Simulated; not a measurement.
# SrH₄N₂ — Sr-87 NMR of the central transition

Cell: a COD entry, taken as it stands.

Space group I4_1/amd:1 (No. 141); a = 5.4510, c = 10.9100 Å.

```
site  Wyckoff  site symmetry       x       y       z
  Sr       4a           -4m2  0.0000  0.0000  0.0000
   H      16h            .m.  0.0000  0.1600  0.7000
   N       8e           2mm.  0.0000  0.0000  0.2400
```

One atom of each set is listed; the run and its k-mesh use a cell of 14 atoms with edges of 6.68, 6.68, 6.68 Å.

All values are calculated (DFT, PBE, plane waves and PAW, scalar-relativistic, 420 eV cutoff, Γ-centred 7×7×7 k-points, Fermi–Dirac smearing 0.02 eV), not measured.

Sr-87 has I = 9/2 and Q = 305.0 mb (Pyykkö 2018); at 23.5 T its Larmor frequency is ν₀ = 43.5 MHz. Only the quadrupole interaction is simulated: positions count from each site's isotropic chemical shift, and shift anisotropy, dipolar and J coupling are left out.

**Question.** Give C_Q, η, the quadrupolar product P_Q = |C_Q|(1 + η²/3)^½, the second-order isotropic shift and the breadth of the pattern (static powder) for each Sr site.

**Answer.** 

```tsv
site	first shell	C_Q (MHz)	η	P_Q (MHz)	δ_QIS (ppm)	breadth (kHz)
Sr	6 N at 2.62–2.73 Å	-21.6	0.00	21.6	-344	77.8
```

δ_QIS = −(ν_Q²/30ν₀²)[I(I+1) − 3/4](1 + η²/3) × 10⁶ ppm with ν_Q = 3|C_Q|/[2I(2I−1)]; it falls as 1/B₀² in ppm, and the breadth as 1/B₀ in kHz.

An axis of threefold or higher order runs through Sr, so V_zz lies along it and η is zero.

At this cell the principal stresses reach 5 GPa in size with PBE, which can matter for small gradients. The largest force is 2.0 eV/Å, so the atoms aren't at the calculated equilibrium and relaxing them would move these values. Without spin–orbit coupling (the program notes it for Sr) the gradients can shift by some per cent, and by up to a factor of two, as the program warns.

Hardware: 1 thread of Arm Neoverse V2 (aarch64; 8 cores open to the job, memory cap 2.5 GiB, no GPU), a shared host with a load of 0.4 a core. Wall time 18 s, CPU time 18 s, peak memory 0.51 GiB.
